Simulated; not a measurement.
# Li2CaSiO4 single point

Input file of the program:

```yaml
crystal:
  lattice:
    - [-2.532162, 2.532162, 3.254132]
    - [2.532162, -2.532162, 3.254132]
    - [2.532162, 2.532162, -3.254132]
  atoms:
    - { symbol: Si, position: [0.0, 0.0, 0.0] }
    - { symbol: Ca, position: [0.5, 0.5, 0.0] }
    - { symbol: O, position: [0.331, 0.331, 0.378] }
    - { symbol: O, position: [0.669, 0.047, 0.0] }
    - { symbol: O, position: [0.953, 0.953, 0.622] }
    - { symbol: O, position: [0.047, 0.669, 0.0] }
    - { symbol: Li, position: [0.75, 0.25, 0.5] }
    - { symbol: Li, position: [0.25, 0.75, 0.5] }
  symmetry: { tolerance: 0.0003 }
kpoints:
  mp_grid: { grid: [9, 9, 9], shift: [0, 0, 0] }
  band_path:
    path:
      - [0.0, 0.0, 0.0]
      - [0.0, 0.0, 0.5]
      - [0.25, 0.25, 0.25]
      - [0.0, 0.5, 0.0]
      - [0.0, 0.0, 0.0]
      - [0.5, 0.5, -0.5]
      - [0.40137448, 0.59862552, -0.40137448]
    npoints: 8
magnetization:
  spin_polarized: false
scf:
  occupations: { method: fermi_dirac }
  lower_state_search: "off"
  max_iter: 200
hamiltonian:
  pseudopotentials: { kind: paw }
  xc: pbe
total_charge: 1
basis:
  ecutwfc: 420
  fft_grid_basis: typed
output:
  forces: true
  stress: true
  eigenvalues: true
  bader: true
  populations: true
  elf: true
  write_potential: true
  volumetric_format: npy
  dos:
    e_range: [-12, 8]
    de: 0.05
    projected: { site_lists: { Ca: [Ca], Li: [Li], O: [O], Si: [Si] } }
checkpoint:
  read: saved_state
```

The run starts from an earlier solution of this cell. 

Output (shortened):

```
Free energy (F): -5148.4389 eV
Harris-Foulkes:  -5148.4389 eV  (|F-HF|=1.15e-9)
Internal energy: -5148.2594 eV  (E = F + TS)
E sigma→0 (E₀):  -5148.3492 eV
Entropy (-TS):   -0.1795 eV (-22.437 meV/atom)
Fermi energy:    4.7616 eV
--- Forces (eV/Å), atoms counted from 1 ---
  atom   1  Si     0.0000     0.0000     0.0000
  atom   2  Ca     0.0000     0.0000     0.0000
  atom   3  O      0.2462     0.2462     0.1933
  atom   4  O      0.2462    -0.2462    -0.1933
  atom   5  O     -0.2462    -0.2462     0.1933
  atom   6  O     -0.2462     0.2462    -0.1933
  atom   7  Li     0.0000     0.0000     0.0000
  atom   8  Li     0.0000     0.0000     0.0000
--- Stress (GPa, compression-positive) ---
       17.1320       0.0000       0.0000
        0.0000      17.1320       0.0000
        0.0000       0.0000      16.1386
  P = ⅓ Tr σ = 16.8009 GPa (168.009 kbar)
--- Bader charges: 8 sites ---
  site symbol  charge [e]  shift [e]
     0     Si      3.2499     0.0115
     1     Ca      1.6386     0.0003
     2      O     -1.4172     0.0025
     3      O     -1.4172     0.0025
     4      O     -1.4172     0.0025
     5      O     -1.4172     0.0025
     6     Li      0.8902     0.0009
     7     Li      0.8902     0.0009
```

Origin: a database entry at a rescaled volume. Caveats: many states at the Fermi level without spin polarisation, so a magnetic state may lie lower; charged cell with a uniform background.

Cost: the run behind this (8 atoms in its input) took 1.7 min of wall time on one thread (processor not recorded). The program was a development build.
